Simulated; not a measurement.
# BeTe: the effect of target pressure

The system is BeTe.

```
CELL_PARAMETERS angstrom
0.00000 2.77000 2.77000
2.77000 0.00000 2.77000
2.77000 2.77000 0.00000
ATOMIC_POSITIONS crystal
Te 0.75000 0.75000 0.75000
Be 0.00000 0.00000 0.00000
```

Alike in all runs:

```yaml
Program: an electronic-structure code
Task: relaxation of cell and atoms
Functional: PBEsol
Potentials_or_basis: all-electron LAPW, scalar-relativistic
Basis_error_allowed: 0.001 eV/atom
k_mesh: 8 × 8 × 8
Occupations: fermi-dirac, width 0.05 eV
Spin: no spin polarisation
```

Each run relaxes the cell or the atoms first.

```csv
target pressure,relaxed volume (Å³/atom),gap on the mesh (eV)
0 GPa,22.02,1.84
5 GPa,20.48,1.65
10 GPa,19.36,1.49
20 GPa,?,?
30 GPa,16.57,0.98
```

What does the run with target pressure 20 GPa give?

Relaxed volume 17.73 Å³/atom; gap on the mesh 1.21 eV.

Worked out: In Murnaghan's law V^(-B') rises as a straight line in P. The other rows fit best with B' = 3.6, V0 = 22.03 Å³/atom and B0 = 60 GPa, which gives 17.72 Å³/atom at 20 GPa, against the run's 17.73. A parabola through the other rows of the gap on the mesh, of slope -0.0253 eV per GPa there, gives 1.20 eV, against the run's 1.21.

Caveats: spin-orbit coupling is left out, which moves the levels of the heavy elements; the volume moved by over 15 % (some runs).

A k mesh can miss the band edges.

Cost: 5 timed runs behind this (PBEsol cell relaxation; inputs of 2 atoms) took 42 to 62 s of wall time each (median 50 s), on one thread of Intel Xeon at 2.5 GHz (Skylake/Cascade Lake). Launch command: `dft run input.yaml --threads 1 --pin off --max-ram 3072MiB --backend cpu --events-out ev --progress --plain --runs-dir out`. The hosts were shared with other jobs. The program was a development build.
